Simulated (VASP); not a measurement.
The system is Fe.

```
CELL_PARAMETERS angstrom
0.00000 1.94174 1.96511
1.49844 0.00000 1.96511
1.49844 1.94174 0.00000
ATOMIC_POSITIONS crystal
Fe 0.00000 0.00000 0.00000
```

```yaml
Program: VASP 6.6.1
Task: single point
Functional: PBE
Potentials_or_basis: VASP PAW PBE potentials, release 64 (Fe)
Cutoff: 520 eV
k_mesh: 13 × 13 × 13
Occupations: fermi-dirac, width 0.05 eV
Spin: collinear spin, ferromagnetic start
Starting_moments: "[3.0] μB"
```

On this cell: pressure -1.0 GPa; net moment 2.20 μB per cell; site moments Fe +2.19 μB; band gap on the k mesh none (metal or under the smearing width).

The same run follows on a disturbed copy (cell strained at random at fixed volume):

```xyz
1
Lattice="0.0227 1.9506 1.9837 1.5406 0.0377 1.9637 1.5344 1.9256 0.0420" Properties=species:S:1:pos:R:3 pbc="T T T"
Fe   -0.0114    0.0087   -0.0179
```

Question: What does the disturbed cell give?

Answer: The energy (extrapolated to zero smearing) moves by +14.6 meV/atom; pressure 0.0 GPa; net moment 2.22 μB per cell; site moments Fe +2.22 μB; band gap on the k mesh none (metal or under the smearing width).

Stress tensor (GPa, compression positive):
```
-6.53 -0.86 -1.05
-0.86  4.31 -2.64
-1.05 -2.64  2.09
```

Run times: of two timed runs behind this (PBE single point), the shorter took 93 s of wall time and the longer 5.5 min, on one MPI rank of Intel Xeon Platinum 8375C (Ice Lake). Launch command: `mpirun -np 1 vasp_std > vasp.out`. The hosts were shared, so the times are rough.
